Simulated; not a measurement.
Input and command of a calculation (plane waves; scalar-relativistic PAW potentials unless the input names others):

```yaml
crystal:
  lattice:
    - [3.7561492451, 0.0, 0.0]
    - [-1.8780746226, 3.2529206667, 0.0]
    - [0.0, 0.0, 6.2131630027]
  atoms:
    - { symbol: Ga, position: [0.3333333333, 0.6666666667, 1.000557283] }
    - { symbol: Ga, position: [0.6666666667, 0.3333333333, 0.500557283] }
    - { symbol: As, position: [0.3333333333, 0.6666666667, 0.373442717] }
    - { symbol: As, position: [0.6666666667, 0.3333333333, 0.873442717] }
basis:
  ecutwfc: 420
kpoints:
  mp_grid: { grid: [12, 12, 6] }
hamiltonian:
  xc: pbe
scf:
  occupations: { method: gaussian, width: 2.0 }
  max_iter: 100
output:
  forces: true
  eigenvalues: true
  stress: true
relax:
  adjacent_minimum: "off"
  f_tol: 0.008
  max_steps: 50
  cell: { stress_tol: 0.08, p_target: 25.0 }
```

```bash
dft run input.yaml --threads 1 --pin off --max-ram 2560MiB --backend cpu --events-out ev --progress --plain --runs-dir out
```

Abridged log:
```
Basis set: ecut = 420 eV, 1521 PW (Γ), exchange–correlation on 54×54×90 points (8 copies of the dense FFT grid, shifted against one another)
Bands: 42, of which v1, the nominal top of the filled ones, is band 28 counted from 1 (27 counted from 0)
Symmetry: 12 space group operations
k-points: 76 of 864 (time reversal used)
SCF iter   1: F=—  HF=-17279.061562 eV  |F-HF|=—  |Δ(HF+E_count)|=         —  Δρ=5.01e-3  dr2=2.83e-2  ethr=1.77e-3  ⟨swp⟩=6.5  Hψ=13567  notcnv=0
SCF iter   2: F=—  HF=-17279.053902 eV  |F-HF|=—  |Δ(HF+E_count)|=   7.66e-3  Δρ=1.51e-3  dr2=1.71e-3  ethr=5.05e-5  ⟨swp⟩=2.0  Hψ=4359  notcnv=0
SCF iter   3: F=—  HF=-17279.053853 eV  |F-HF|=—  |Δ(HF+E_count)|=   4.86e-5  Δρ=9.87e-4  dr2=4.98e-4  ethr=3.06e-6  ⟨swp⟩=2.0  Hψ=4598  notcnv=0
SCF iter   4: F=—  HF=-17279.053430 eV  |F-HF|=—  |Δ(HF+E_count)|=   4.24e-4  Δρ=1.33e-4  dr2=2.19e-5  ethr=8.90e-7  ⟨swp⟩=2.0  Hψ=4521  notcnv=0
SCF iter   5: F=—  HF=-17279.053436 eV  |F-HF|=—  |Δ(HF+E_count)|=   6.19e-6  Δρ=4.12e-5  dr2=1.49e-6  ethr=3.91e-8  ⟨swp⟩=2.0  Hψ=3831  notcnv=0
SCF iter   6: F=-17279.053436 eV  HF=-17279.053436 eV  |F-HF|=3.27e-8  |Δ(HF+E_count)|=   6.97e-7  Δρ=7.98e-6  dr2=7.66e-8  ethr=1.79e-10  ⟨swp⟩=5.3  Hψ=15296  notcnv=0
SCF 1 converged in 6 iterations: F = -17279.053436 eV  dr2 = 7.66e-8
relax step   1: F+E_penalty+E_count = -17279.05343638 eV  Δ(F+E_penalty+E_count) = +0.000e0 eV  max|allowed force component| = 1.270e-1 eV/Å  Δτ_max = 0.0000 Å  P = +23.952 GPa  Ω = 75.915 Å³  (6 SCF iters, dr2 threshold 1.00e-7 eV, accepted)
Crystal: 4 atoms, lattice volume = 75.335 Å³
Basis set: ecut = 420 eV, 1473 PW (Γ), exchange–correlation on 54×54×90 points (8 copies of the dense FFT grid, shifted against one another)
Initial density: handed on by an earlier stage of this run
Initial wavefunctions: those handed on with the density
SCF iter   1: F=—  HF=-17278.966996 eV  |F-HF|=—  |Δ(HF+E_count)|=         —  Δρ=6.94e-4  dr2=1.67e-4  ethr=2.99e-7  ⟨swp⟩=3.0  Hψ=14566  notcnv=0
SCF iter   2: F=—  HF=-17278.966995 eV  |F-HF|=—  |Δ(HF+E_count)|=   1.87e-6  Δρ=1.29e-4  dr2=9.79e-6  ethr=2.99e-7  ⟨swp⟩=2.0  Hψ=4555  notcnv=0
   ...
SCF iter   2: F=—  HF=-17278.964678 eV  |F-HF|=—  |Δ(HF+E_count)|=   6.94e-7  Δρ=6.30e-5  dr2=2.94e-6  ethr=5.18e-8  ⟨swp⟩=2.4  Hψ=5076  notcnv=0
SCF iter   3: F=—  HF=-17278.964677 eV  |F-HF|=—  |Δ(HF+E_count)|=   9.59e-7  Δρ=1.95e-5  dr2=3.41e-7  ethr=5.25e-9  ⟨swp⟩=2.0  Hψ=5359  notcnv=0
SCF iter   4: F=-17278.964677 eV  HF=-17278.964677 eV  |F-HF|=2.96e-8  |Δ(HF+E_count)|=   1.44e-7  Δρ=5.82e-6  dr2=1.66e-8  ethr=1.37e-10  ⟨swp⟩=5.3  Hψ=13168  notcnv=0
SCF 4 converged in 4 iterations: F = -17278.964677 eV  dr2 = 1.66e-8
relax step   4: F+E_penalty+E_count = -17278.96467703 eV  Δ(F+E_penalty+E_count) = -9.347e-3 eV  max|allowed force component| = 8.390e-4 eV/Å  Δτ_max = 0.0030 Å  P = +24.999 GPa  Ω = 75.306 Å³  energy of the carried Pulay correction = +1.882e-4 eV  (4 SCF iters, dr2 threshold 7.66e-8 eV, accepted)
Basis set: ecut = 420 eV, 1473 PW (Γ), exchange–correlation on 50×50×90 points (8 copies of the dense FFT grid, shifted against one another)
Initial wavefunctions: pseudopotential atomic-orbital guess (no wavefunctions were taken with the density)
SCF iter   1: F=—  HF=-17278.964361 eV  |F-HF|=—  |Δ(HF+E_count)|=         —  Δρ=1.18e-4  dr2=2.37e-7  ethr=1.46e-7  ⟨swp⟩=3.6  Hψ=21415  notcnv=0
SCF iter   2: F=—  HF=-17278.964498 eV  |F-HF|=—  |Δ(HF+E_count)|=   1.37e-4  Δρ=1.57e-5  dr2=1.04e-7  ethr=4.22e-10  ⟨swp⟩=2.0  Hψ=5641  notcnv=0
SCF iter   3: F=—  HF=-17278.964498 eV  |F-HF|=—  |Δ(HF+E_count)|=   5.59e-7  Δρ=9.93e-6  dr2=2.28e-8  ethr=1.86e-10  ⟨swp⟩=2.0  Hψ=5368  notcnv=0
SCF iter   4: F=—  HF=-17278.964498 eV  |F-HF|=—  |Δ(HF+E_count)|=   3.98e-7  Δρ=2.57e-6  dr2=1.22e-9  ethr=4.06e-11  ⟨swp⟩=2.0  Hψ=4528  notcnv=0
SCF iter   5: F=-17278.964498 eV  HF=-17278.964498 eV  |F-HF|=1.01e-9  |Δ(HF+E_count)|=   3.29e-8  Δρ=4.64e-7  dr2=5.76e-11  ethr=1.00e-12  ⟨swp⟩=3.0  Hψ=12614  notcnv=0
SCF 5 converged in 5 iterations: F = -17278.964498 eV  dr2 = 5.76e-11
SCF converged after 5 iterations
Free energy (F): -17278.964498 eV
Harris-Foulkes:  -17278.964498 eV  (|F-HF|=1.01e-9)
Internal energy: -17277.334851 eV  (E = F + TS)
E sigma→0 (E₀):  -17278.149675 eV
Entropy (-TS):   -1.629647 eV (-407.412 meV/atom)
Fermi energy:    11.265681 eV
--- Forces (eV/Å), atoms counted from 1 ---
  atom   1  Ga     0.00000000     0.00000000     0.00083669
  atom   2  Ga     0.00000000     0.00000000     0.00083669
  atom   3  As     0.00000000     0.00000000    -0.00083644
  atom   4  As     0.00000000     0.00000000    -0.00083644
--- Stress (GPa, compression-positive) ---
       24.994600       0.000000       0.000000
        0.000000      24.994600       0.000000
        0.000000       0.000000      25.005478
  P = ⅓ Tr σ = 24.9982 GPa (249.982 kbar)
--- Relaxed structure (4 steps of the walk, 4 accepted, 1 SCFs on fresh bases) ---
  F+E_penalty+E_count = -17278.96449797 eV   max|allowed force component| = 8.366e-4 eV/Å   (the final SCF, on the basis selected at the relaxed cell)
  cell:  # Å, volume = 75.3063 Å³
    - [3.72064095, 0.0, 0.0]
    - [-1.86032047, 3.22216958, 0.0]
    - [0.0, 0.0, 6.28152382]
  atoms:
    - { symbol: Ga, position: [0.33333333, 0.66666666, 1.00384016] }
    - { symbol: Ga, position: [0.66666666, 0.33333333, 0.50384016] }
    - { symbol: As, position: [0.33333333, 0.66666666, 0.37015983] }
    - { symbol: As, position: [0.66666666, 0.33333333, 0.87015983] }
```

Problem. Find the fault.

Solution. The fault is a smearing of electronvolts (scf.occupations: {"method": "gaussian", "width": 0.01} → {"method": "gaussian", "width": 2.0}, the first being the value of the sound run). Setting it back cures it. The run converged all the same, with an energy at zero smearing 66.70 meV/atom above the reference's, pressure 25.00 GPa, largest force 0.001 eV/Å, gap on the mesh 0.95 eV, so convergence alone doesn't show that an input is right. A reference run from the same start on usual settings converged, and the end of its own relaxation has pressure 25.00 GPa, largest force 0.001 eV/Å, gap on the mesh 1.04 eV (its cell was held, or driven to that pressure on purpose).

It took 120 s on 1 thread of Arm Neoverse V1 (shared host), peak memory 0.46 GiB.